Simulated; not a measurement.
# NaFeO2: a trial structure relaxed, part 2 of 2

Where does NaFeO2 go from the start given, structure listed in a database for this formula (R-3m, No. 166)?

DFT PBE, scalar-relativistic, plane waves, PAW. The steps go on from the part before.

## (4) The relaxation

input.yaml

```yaml
crystal:
  lattice:
    - [1.526946119, 0.8815827528, 5.428146871]
    - [-1.526946119, 0.8815827528, 5.428146871]
    - [0.0, -1.7631655057, 5.428146871]
  atoms:
    - { symbol: Na, position: [0.0, 0.0, 0.0] }
    - { symbol: Fe, position: [0.5, 0.5, 0.5], spin: 4.18 }
    - { symbol: O, position: [0.7656796117, 0.7656796117, 0.7656796117], spin: 0.4 }
    - { symbol: O, position: [0.2343203883, 0.2343203883, 0.2343203883], spin: 0.4 }
basis:
  ecutwfc: 420
kpoints:
  mp_grid: { grid: [18, 18, 18] }
hamiltonian:
  xc: pbe
scf:
  occupations: { method: gaussian, width: 0.1 }
output:
  forces: true
  stress: true
  eigenvalues: true
  populations: true
  write_density: true
  write_potential: true
  elf: true
  volumetric_format: npy
magnetization:
  spin_polarized: true
relax:
  adjacent_minimum: "off"
  f_tol: 0.01
  max_steps: 80
  cell: { stress_tol: 0.05 }
```

On the command line:

```console
dft run input.yaml --threads 1 --pin off --max-ram 2560MiB --backend cpu --events-out ev --progress --plain --runs-dir out
```

Log:

```text
Warning: where an SCF of this run starts from atoms to list the orders of its open shells, Fe (site 1, from 0) starts with 4.00 μB on its 3d shell, in the place of the 4.18 μB that the deck gives it: its open shells can hold no more by Hund's first rule. To start from spheres of the given moment, type scf.initial_density.shell_occupations: []
Warning: RAYON_NUM_THREADS=1 ignored (pool sized by the plan → 1); use --threads N
basis.fft_grid_basis auto: the FFT boxes are laid along the combinations [[1, -1, 0], [0, 1, 0], [0, -1, 1]] of the cell's own vectors, 3.054, 5.707 and 3.054 Å long. The dense box has 24×40×24 points. Along the cell's own vectors, as sized, it would have 40×40×40, 2.78 times as many. Of the 12 symmetry operations that the crystal satisfies within crystal.symmetry.tolerance (time reversal apart; of a slab, those that keep its plane) the dense box along the cell's own vectors carries 12, and the one as laid loses 8 of those. basis.fft_grid_basis: typed keeps the cell's own vectors: state it where this run's energies or levels are differenced outside the engine with another run's, or held beside a run that keeps those vectors. Those combinations have planes normal to reciprocal vector 3, as the cell's own vectors have. Each planar average written beside output.write_density, output.write_potential has a row for each plane of the box: 24. The volumetric files lie along those combinations, not along the cell's own vectors: a cube or XSF file states them, and fields.json those of NumPy files.
Engine: dft, aarch64-unknown-linux-gnu
Pseudopotentials: kind: paw
Pseudopotential: Na, paw, valence charge 9, recommended cutoff 420 eV (normal), Na.paw
Pseudopotential: Fe, paw, valence charge 16, recommended cutoff 420 eV (normal), Fe.paw
Pseudopotential: O, paw, valence charge 6, recommended cutoff 420 eV (normal), O.paw
Functional definition: PBE
  parameter kappa = 0.804
  parameter beta = 0.06672455060314922
  exchange = pbe_x(kappa = kappa, mu = beta*pi^2/3)
  correlation = pbe_c(beta = beta)
Crystal: 4 atoms, lattice volume = 43.842 Å³
Basis set: ecut = 420 eV, 841 PW (Γ), FFT grids on a1−a2, a2, −a2+a3, exchange–correlation on 48×80×48 points (8 copies of the dense FFT grid, shifted against one another)
Bands: 26, of which v1, the nominal top of the filled ones, is band 19 counted from 1 (18 counted from 0)
Symmetry: 12 space group operations
Space group: R-3m (ITA 166), of the structure as read, at distance tolerance 3.5e-5 Å
Magnetic group: BNS 166.97 (UNI 1327), of the structure as read, at distance tolerance 3.5e-5 Å
k-points: 580 of 5832
Non-local potential: Na, projectors of the file, l = 0: 3, l = 1: 2, l = 2: 1
Non-local potential: Fe, projectors of the file, l = 0: 3, l = 1: 2, l = 2: 3, l = 3: 1
Non-local potential: O, projectors of the file, l = 0: 2, l = 1: 2, l = 2: 1
PAW form: soft (Blöchl's): semilocal exchange-correlation on the pseudo side does not see the compensation charge
PAW one-centre angular grid: Na, 110 points (default); XC on 64 Gauss nodes
PAW one-centre angular grid: Fe, 590 points (default); XC on 64 Gauss nodes
PAW one-centre angular grid: O, 110 points (default); XC on 64 Gauss nodes
Initial density: superposition of atomic densities (chi_scale 0.1, normalization cell, long waves kept (reshape's long-wave potential 0.12 eV rms))
Starting moments: Σ|m| = 4.98 μB on 3 of 4 sites
Initial wavefunctions: pseudopotential atomic-orbital guess
Functional: x = pbe(κ = 0.804, μ = 0.2195149727645171), c = pbe(β = 0.06672455060314922)
SCF iter   1: F=—  HF=-7101.544934 eV  |F-HF|=—  |Δ(HF+E_count)|=         —  Δρ=7.33e-2 (↑7.33e-2 ↓6.20e-2)  dr2=6.14e0  dr2_m=9.85e-2  M=4.183 μB ∫|m|=4.184 μB  β_m=0.30  ethr=3.10e-3  ⟨swp⟩=5.4  Hψ=113617  notcnv=0
Mixer restart at iter 1: flushing history
preconditioner: auto → Kerker (q_TF=auto, 2.652 Å⁻¹)  [metal: Δε(μ)=0.002 eV  Ē_g=17.346 eV  σ=0.100 eV  W_gap=0.01  n_scr=16 (ndim 8)  ℏωp=29.1 eV  f_vac=0.000  D(μ)=4.01/eV (n_scr^D=42)]
spin=Collinear: Kerker preconditioning applied to the charge; magnetization (m = ρ↑ − ρ↓) channel mixes plain (no charge-response kernel on spin).
SCF iter   2: F=—  HF=-7100.637345 eV  |F-HF|=—  |Δ(HF+E_count)|=   9.08e-1  Δρ=3.45e-2 (↑3.45e-2 ↓2.79e-2)  dr2=1.58e0  dr2_m=5.24e-2  M=4.284 μB ∫|m|=4.284 μB  β_m=0.40  ethr=3.10e-3  ⟨swp⟩=3.5  Hψ=67395  notcnv=0  defer=2760
SCF iter   3: F=—  HF=-7101.232248 eV  |F-HF|=—  |Δ(HF+E_count)|=   5.95e-1  Δρ=1.85e-2 (↑1.51e-2 ↓1.85e-2)  dr2=5.33e-1  dr2_m=4.27e-2  M=4.423 μB ∫|m|=4.425 μB  β_m=0.70  ethr=3.10e-3  ⟨swp⟩=2.3  Hψ=50590  notcnv=0  defer=2974
SCF iter   4: F=—  HF=-7102.206055 eV  |F-HF|=—  |Δ(HF+E_count)|=   9.74e-1  Δρ=2.28e-2 (↑8.04e-3 ↓2.28e-2)  dr2=4.05e-1  dr2_m=5.44e-2  M=4.697 μB ∫|m|=4.699 μB  β_m=0.69  ethr=1.44e-3  ⟨swp⟩=2.2  Hψ=50257  notcnv=0  defer=2985
SCF iter   5: F=—  HF=-7102.216880 eV  |F-HF|=—  |Δ(HF+E_count)|=   1.08e-2  Δρ=7.79e-3 (↑7.79e-3 ↓6.63e-3)  dr2=4.32e-2  dr2_m=1.10e-2  M=4.937 μB ∫|m|=4.941 μB  β_m=0.90  ethr=1.09e-3  ⟨swp⟩=2.9  Hψ=53608  notcnv=0  defer=3083
SCF iter   6: F=—  HF=-7102.222955 eV  |F-HF|=—  |Δ(HF+E_count)|=         —  Δρ=8.37e-3 (↑1.96e-3 ↓8.37e-3)  dr2=2.77e-2  dr2_m=7.29e-3  M=4.953 μB ∫|m|=4.958 μB  β_m=0.90  ethr=1.17e-4  ⟨swp⟩=2.3  Hψ=50387  notcnv=0  defer=3140
Mixer restart at iter 6: flushing history
SCF iter   7: F=—  HF=-7102.229435 eV  |F-HF|=—  |Δ(HF+E_count)|=   6.48e-3  Δρ=3.69e-3 (↑3.69e-3 ↓1.37e-3)  dr2=4.71e-3  dr2_m=8.60e-4  M=4.949 μB ∫|m|=4.955 μB  β_m=0.87  ethr=7.49e-5  ⟨swp⟩=2.0  Hψ=56123  notcnv=0  defer=3144
SCF iter   8: F=—  HF=-7102.227013 eV  |F-HF|=—  |Δ(HF+E_count)|=   2.42e-3  Δρ=1.94e-3 (↑9.69e-4 ↓1.94e-3)  dr2=3.11e-3  dr2_m=1.41e-4  M=4.945 μB ∫|m|=4.951 μB  β_m=0.80  ethr=1.27e-5  ⟨swp⟩=2.0  Hψ=58367  notcnv=0  defer=3144
SCF iter   9: F=—  HF=-7102.226176 eV  |F-HF|=—  |Δ(HF+E_count)|=   8.37e-4  Δρ=3.82e-4 (↑2.49e-4 ↓3.82e-4)  dr2=3.96e-4  dr2_m=1.43e-5  M=4.949 μB ∫|m|=4.955 μB  β_m=0.90  ethr=8.39e-6  ⟨swp⟩=2.0  Hψ=53223  notcnv=0  defer=3144
SCF iter  10: F=—  HF=-7102.226164 eV  |F-HF|=—  |Δ(HF+E_count)|=   1.18e-5  Δρ=2.71e-4 (↑1.79e-4 ↓2.71e-4)  dr2=2.48e-4  dr2_m=2.44e-6  M=4.950 μB ∫|m|=4.955 μB  β_m=0.95  ethr=1.07e-6  ⟨swp⟩=2.0  Hψ=32637  notcnv=0  defer=3144
SCF iter  11: F=—  HF=-7102.226126 eV  |F-HF|=—  |Δ(HF+E_count)|=   3.82e-5  Δρ=2.19e-4 (↑1.20e-4 ↓2.19e-4)  dr2=5.90e-5  dr2_m=5.69e-6  M=4.949 μB ∫|m|=4.955 μB  β_m=0.94  ethr=6.69e-7  ⟨swp⟩=2.4  Hψ=45776  notcnv=0  defer=3144
SCF iter  12: F=—  HF=-7102.226115 eV  |F-HF|=—  |Δ(HF+E_count)|=   1.09e-5  Δρ=2.28e-5 (↑1.94e-5 ↓2.28e-5)  dr2=1.01e-6  dr2_m=8.81e-9  M=4.949 μB ∫|m|=4.955 μB  β_m=0.97  ethr=1.59e-7  ⟨swp⟩=2.0  Hψ=45860  notcnv=0  defer=3144
SCF iter  13: F=—  HF=-7102.226115 eV  |F-HF|=—  |Δ(HF+E_count)|=   6.11e-8  Δρ=1.36e-5 (↑7.73e-6 ↓1.36e-5)  dr2=1.41e-7  dr2_m=1.81e-8  M=4.949 μB ∫|m|=4.955 μB  β_m=0.98  ethr=2.73e-9  ⟨swp⟩=2.0  Hψ=40040  notcnv=0  defer=3144
SCF iter  14: F=—  HF=-7102.226115 eV  |F-HF|=—  |Δ(HF+E_count)|=   4.19e-8  Δρ=4.16e-6 (↑3.65e-6 ↓4.16e-6)  dr2=1.12e-8  dr2_m=2.93e-9  M=4.949 μB ∫|m|=4.955 μB  β_m=0.99  ethr=3.81e-10  ⟨swp⟩=2.0  Hψ=42227  notcnv=0  defer=3144
SCF iter  15: F=-7102.226115 eV  HF=-7102.226115 eV  |F-HF|=5.67e-9  |Δ(HF+E_count)|=   7.86e-9  Δρ=4.05e-6 (↑1.01e-6 ↓4.05e-6)  dr2=8.25e-9  dr2_m=1.81e-9  M=4.949 μB ∫|m|=4.955 μB  ethr=3.02e-11  ⟨swp⟩=9.7  Hψ=176618  notcnv=0
SCF 1 converged in 15 iterations: F = -7102.226115 eV  dr2 = 8.25e-9
relax step   1: F+E_penalty+E_count = -7102.22611478 eV  Δ(F+E_penalty+E_count) = +0.000e0 eV  max|allowed force component| = 3.390e-2 eV/Å  Δτ_max = 0.0000 Å  P = +0.236 GPa  Ω = 43.842 Å³  (15 SCF iters, dr2 threshold 1.00e-7 eV, accepted)
[... 13 lines left out ...]
relax step   2: F+E_penalty+E_count = -7102.22610948 eV  Δ(F+E_penalty+E_count) = +5.305e-6 eV  max|allowed force component| = 1.231e-2 eV/Å  Δτ_max = 0.0012 Å  P = +0.093 GPa  Ω = 43.868 Å³  energy of the carried Pulay correction = -9.149e-5 eV  (6 SCF iters, dr2 threshold 1.71e-7 eV, accepted)
[... 11 lines left out ...]
relax step   3: F+E_penalty+E_count = -7102.22606039 eV  Δ(F+E_penalty+E_count) = +4.908e-5 eV  max|allowed force component| = 2.498e-4 eV/Å  Δτ_max = 0.0007 Å  P = +0.002 GPa  Ω = 43.887 Å³  energy of the carried Pulay correction = -1.555e-4 eV  (7 SCF iters, dr2 threshold 2.82e-8 eV, accepted)
[... 11 lines left out ...]
relax step   4: F+E_penalty+E_count = -7102.22621988 eV  Δ(F+E_penalty+E_count) = -1.595e-4 eV  max|allowed force component| = 2.379e-4 eV/Å  Δτ_max = 0.0000 Å  P = +0.008 GPa  Ω = 43.887 Å³  stress off target by 1.07e-2 GPa  SCF on the basis re-selected at this cell (its energy is not comparable with the rows above)  (7 SCF iters)
basis re-selected at this cell: Δ(F+E_penalty+E_count) = -1.595e-4 eV, ΔP = +0.006 GPa vs the last step (what re-selecting the basis moved, of the pressure what is left beyond the Pulay correction that the steps carried, after the strain that the cell walked since its last selection, with what the two solves' SCF thresholds leave and, on support functions, any second-order correction that the steps lacked; it is no measure of the basis error at this ecutwfc). This SCF's stress stands 1.07e-2 GPa from its target on what of the cell is left free (relax.cell.stress_tol is 5.00e-2 GPa) and its largest allowed force component is 2.38e-4 eV/Å (relax.f_tol is 1.00e-2 eV/Å): within both
SCF converged after 7 iterations
Magnetization: 4.9514 μB (20.9757 up, 16.0243 down)
Absolute magnetization: 4.9574 μB (∫|ρ↑−ρ↓|, with the PAW one-centre terms)
Spin contamination: 0.0066 ħ² per cell (⟨S²⟩ above its minimum at these occupations)
Per-site moments (μB) at R_I (Å): [(0.009104344205658864, 0.9853003224598144), (3.8226506584711695, 0.8583435574563452), (0.37666531408405246, 0.8583435574563452), (0.37666531408405257, 0.8583435574563452)]
Free energy (F): -7102.226220 eV
Harris-Foulkes:  -7102.226220 eV  (|F-HF|=4.55e-12)
Internal energy: -7102.221699 eV  (E = F + TS)
E sigma→0 (E₀):  -7102.223959 eV
Entropy (-TS):   -0.004521 eV (-1.130 meV/atom)
Fermi energy:    8.962521 eV
--- Per-component energies (eV) ---
  E_band       = -537.689858
  E_kinetic    = 806.263891
  E_local      = -4579.129839  (includes V_loc(G=0)·N_el)
  E_nonlocal   = 438.329170
  E_hartree    = 1796.280813
  E_xc         = -301.745849
  E_vxc        = -386.542992  (∫ρ·V_xc dr)
  E_paw        = -1946.256566  (= ΣΔE_a)
  E_vpaw       = -409.177090  (= ΣTr[D̂ρ^β])
  E_aug_tail   = 0.005300  (compensation charges beyond the density's cutoff)
  E_ewald      = -3315.968618
  E_smearing   = -0.004521  (= −TS)
  E_closure    = -0.000000  (closes the sum)
  Σ components = -7102.226220   (vs F -7102.226220, Δ=0.00e0)
--- Forces (eV/Å), atoms counted from 1 ---
  atom   1  Na    -0.00000000     0.00000000    -0.00000000
  atom   2  Fe     0.00000000     0.00000000    -0.00000000
  atom   3  O     -0.00000000     0.00000000    -0.00023793
  atom   4  O      0.00000000    -0.00000000     0.00023793
  max |Σ_I F_I| component: 1.45e-19 eV/Å
--- Stress (GPa, compression-positive) ---
        0.006486       0.000000      -0.000000
        0.000000       0.006486      -0.000000
       -0.000000      -0.000000       0.010739
  P = ⅓ Tr σ = 0.0079 GPa (0.079 kbar)
--- Band table (eV; the first three rows and the last of 1160) ---
  k-point 0 ↑: bands = ["-81.8038", "-47.8071", "-47.7617", "-47.7617", "-41.6666", "-13.6360", "-13.5243", "-13.5243", "-9.8729", "-8.6086", "2.4504", "3.2680", "3.2680", "4.9249", "4.9249", "6.1152", "6.8129", "7.0070", "7.0070", "8.9382", "8.9382", "11.7875", "15.6561", "17.7016", "24.1978", "24.1978"]
[... 3 lines left out ...]
--- Relaxed structure (3 steps of the walk, 3 accepted, 1 SCFs on fresh bases) ---
  F+E_penalty+E_count = -7102.22621988 eV   max|allowed force component| = 2.379e-4 eV/Å   (the final SCF, on the basis selected at the relaxed cell)
  cell:  # Å, volume = 43.8866 Å³
    - [1.5277888700178752, 0.8820693153530689, 5.427689943543509]
    - [-1.5277888700178752, 0.8820693153530689, 5.427689943543509]
    - [1.60847124108411e-34, -1.7641386307561342, 5.427689943535384]
  atoms:
    - { symbol: Na, position: [4.993426846499528e-21, 4.993426846499526e-21, 4.993426846357923e-21] }
    - { symbol: Fe, position: [0.5, 0.5, 0.5] }
    - { symbol: O, position: [0.7655644458144928, 0.7655644458144928, 0.7655644458144928] }
    - { symbol: O, position: [0.23443555418550724, 0.23443555418550724, 0.23443555418550724] }
--- Löwdin populations: 4 sites ---
  site symbol       q [e]    m [muB]
     0     Na      8.2762     0.0131
     1     Fe     14.5311     3.9375
     2      O      7.0023     0.4931
     3      O      7.0023     0.4931
  spilling = 0.005082 (of n_electrons = 37.000000)
```

Wall time 6.5 min (1 thread of Arm Neoverse V2, shared host); peak memory 1.1 GiB.

Relaxation path:

```csv
step,energy from step 1 (eV/cell),largest force component (eV/Å),pressure (GPa),volume (Å³)
1,0.0000,0.0339,0.24,43.84
2,0.0000,0.0123,0.09,43.87
3,0.0001,0.0003,0.00,43.89
4,-0.0001,0.0002,0.01,43.89
```

Step 1 is the start. Step 4 repeats the geometry before it on a plane-wave basis chosen anew for that cell, so its energy need not be comparable with the rows above.

Lengths and angles in the start's conventional setting:

|  | before | after | change |
| --- | --- | --- | --- |
| a (Å) | 3.054 | 3.056 | +0.1 % |
| b (Å) | 3.054 | 3.056 | +0.1 % |
| c (Å) | 16.284 | 16.283 | 0.0 % |
| volume (Å³/atom) | 10.96 | 10.97 | +0.1 % |
| shortest distance (Å) | 2.079 | 2.081 | +0.1 % |
| space group (0.01 Å) | R-3m | R-3m | same |

The run keeps the 12 symmetry operations of the start, so it could not have lowered the symmetry.

Site by site:

```tsv
atom	moment in the atom's sphere (μB)	Löwdin electrons
Na1	0.01	8.28
Fe2	3.82	14.53
O3	0.38	7.00
O4	0.38	7.00
```

The Löwdin counts miss 0.19 of the 37 electrons, which the atomic orbitals do not span, so they are no charges.

The maps below are laid out on this run's own conventional cell (a, b, c = 3.056, 3.056, 16.283 Å).

Density in a lattice plane of the grid's cell (edges 3.06 and 16.28 Å, at 0.000 of the third edge), which holds Na and Fe and O.

Ten even steps from '0' (0.03 e/Å³) to '9' (33.34 e/Å³):
```
000000
000000
000000
000000
100000
000000
000000
000000
000000
920002
000000
000000
000000
000000
100000
000000
000000
000000
000000
610001
```
Columns run along the first of these edges and rows up along the second, over one cell in 6 and 20 even steps from the bottom left corner. Atoms in the plane (fractional): Na at (0.00, 0.00), Fe at (0.00, 0.50), O at (0.00, 0.77), O at (0.00, 0.23).

ELF in the same plane.

Ten even steps from ' ' (0.01) to '@' (0.88):
```
--  ..==..  
  ..++##++..
..    ..    
%%%%..  ..%%
**@@++  ++@@
##==      ==
            
  ..==++==..
::..--**--..
@@**      **
::..--**--..
  ..==++==..
            
##==      ==
**@@++  ++@@
%%%%..  ..%%
..    ..    
  ..++##++..
--  ..==..  
..**      **
```
Columns run along the first of these edges and rows up along the second, over one cell in 6 and 20 even steps from the bottom left corner. Atoms in the plane (fractional): Na at (0.00, 0.00), Fe at (0.00, 0.50), O at (0.00, 0.77), O at (0.00, 0.23).

Both are smooth fields of the valence electrons: close to the nuclei they are not physical.

Spin density (up less down) in a lattice plane of the grid's cell (edges 3.06 and 16.28 Å, at 0.000 of the third edge), which holds Na and Fe and O.

Ten even steps from ' ' (0.00 e/Å³) to '@' (9.98 e/Å³):
```
            
            
            
            
            
            
            
            
            
@@::      ::
            
            
            
            
            
            
            
            
            
            
```
Columns run along the first of these edges and rows up along the second, over one cell in 6 and 20 even steps from the bottom left corner. Atoms in the plane (fractional): Na at (0.00, 0.00), Fe at (0.00, 0.50), O at (0.00, 0.77), O at (0.00, 0.23).

Maxima of ELF outside the ion cores: 0.85 in the shell around O, 0.6 Å from O.

## (5) Changed: ecutwfc 350 eV, mp_grid.shift [0.5, 0.5, 0.5], pseudopotentials.kind nc

input.yaml

```yaml
crystal:
  lattice:
    - [1.52778887, 0.8820693154, 5.4276899435]
    - [-1.52778887, 0.8820693154, 5.4276899435]
    - [0.0, -1.7641386308, 5.4276899435]
  atoms:
    - { symbol: Na, position: [0.0, 0.0, 0.0] }
    - { symbol: Fe, position: [0.5, 0.5, 0.5], spin: 4.18 }
    - { symbol: O, position: [0.7655644458, 0.7655644458, 0.7655644458], spin: 0.4 }
    - { symbol: O, position: [0.2344355542, 0.2344355542, 0.2344355542], spin: 0.4 }
basis:
  ecutwfc: "350 eV"
kpoints:
  mp_grid: { grid: [18, 18, 18], shift: [0.5, 0.5, 0.5] }
hamiltonian:
  xc: pbe
  pseudopotentials: { kind: nc }
scf:
  occupations: { method: gaussian, width: 0.1 }
output:
  forces: true
  eigenvalues: true
  stress: true
magnetization:
  spin_polarized: true
```

On the command line:

```console
dft run input.yaml --threads 1 --pin off --max-ram 2560MiB --backend cpu --events-out ev --progress --plain --runs-dir out
```

Log, cut to the lines that bear on the results:

```text
Warning: basis.ecutwfc = 350 eV is below the records' recommended 1240 eV, and the density's cutoff is lower with it unless basis.ecutrho_ratio is high enough to keep the records' density cutoff: compare with a run at a higher cutoff
Warning: RAYON_NUM_THREADS=1 ignored (pool sized by the plan → 1); use --threads N
[...]
Pseudopotentials: kind: nc
Pseudopotential: Na, nc, valence charge 9, recommended cutoff 1197.300995 eV (normal), Na.nc.paw
Pseudopotential: Fe, nc, valence charge 16, recommended cutoff 1224.512381 eV (normal), Fe.nc.paw
Pseudopotential: O, nc, valence charge 6, recommended cutoff 1240 eV (normal), O.nc.paw
[... 1 set-up line as earlier in the session ...]
[...]
Crystal: 4 atoms, lattice volume = 43.887 Å³
Basis set: ecut = 350 eV, 659 PW (Γ), FFT grids on a1−a3, a2−a3, a3, exchange–correlation on 40×40×72 points (8 copies of the dense FFT grid, shifted against one another)
Bands: 26, of which v1, the nominal top of the filled ones, is band 19 counted from 1 (18 counted from 0)
[... 1 set-up line as earlier in the session ...]
[...]
SCF converged after 16 iterations
Magnetization: 1.2120 μB (19.1060 up, 17.8940 down)
Absolute magnetization: 1.2508 μB (∫|ρ↑−ρ↓|)
Spin contamination: 0.0134 ħ² per cell (⟨S²⟩ above its minimum at these occupations)
Per-site moments (μB) at R_I (Å): [(0.004188167254838505, 0.9853003223968964), (1.025412353986298, 0.8583435575131287), (0.0012159434078047697, 0.8583435575131287), (0.0012159434078046949, 0.8583435575131287)]
Free energy (F): -5481.740603 eV
[...]
E sigma→0 (E₀):  -5481.734217 eV
Entropy (-TS):   -0.012772 eV (-3.193 meV/atom)
Fermi energy:    11.897912 eV
[...]
--- Forces (eV/Å), atoms counted from 1 ---
  atom   1  Na    -0.00000000     0.00000000     0.00000000
  atom   2  Fe    -0.00000000     0.00000000    -0.00000000
  atom   3  O      0.00000000     0.00000000    -2.24295801
  atom   4  O      0.00000000    -0.00000000     2.24295801
[...]
--- Stress (GPa, compression-positive) ---
       -0.814977       0.000000       0.000000
        0.000000      -0.814977      -0.000000
        0.000000      -0.000000       2.295998
  P = ⅓ Tr σ = 0.2220 GPa (2.220 kbar)
--- Band table (eV; the first three rows and the last of 1140) ---
[... band rows left out ...]
[...]
```

Run time: 88 s. Hardware: 1 thread of Arm Neoverse V2, shared host; peak memory 0.7 GiB.

```tsv
run	ending	energy change	pressure (GPa)	gap (eV)	abs. moment (μB)	force (eV/Å)	cycles	time
step 4	converged	-	0.0	0.00	4.96	0.00	-	6.5 min
variant	converged	not comparable	0.2	0.00	1.25	2.24	16	88 s
```

A change of potentials puts the total energy on another scale; the absolute moment goes from 4.96 to 1.25 μB and the largest force goes from 0.00 to 2.24 eV/Å. The cutoff and k-point mesh changed too. The cutoff is under what these potentials recommend, as the log warns, so basis error is mixed in.

## (6) Results

What follows sums up all 2 parts. Changes of volume or cell count from the first structure of part 1.

Formation energies count from the elements, computed with the same settings in runs not shown here.

```
                          quantity                                                                        value
               cell (conventional)  a = 3.056 Å, b = 3.056 Å, c = 16.283 Å, α = 90.00°, β = 90.00°, γ = 120.00°
                       space group                                                               R-3m (No. 166)
                            volume                                                                10.97 Å³/atom
                   gap on the mesh                                                                 none (metal)
formation energy from the elements                                                               -1.347 eV/atom
                    largest moment                                                                      3.82 μB
```

**Reading.** The space group stayed R-3m, and from the first guess the volume went from 10.52 to 10.97 Å³/atom. With -1.35 eV/atom it lies under the elements, which doesn't yet make it stable against other compounds of them. With one magnetic atom in the cell only ferromagnetic order fits, and no U was applied, so an antiferromagnetic state was not tested. Without a U such compounds often come out metallic though many are antiferromagnetic insulators.
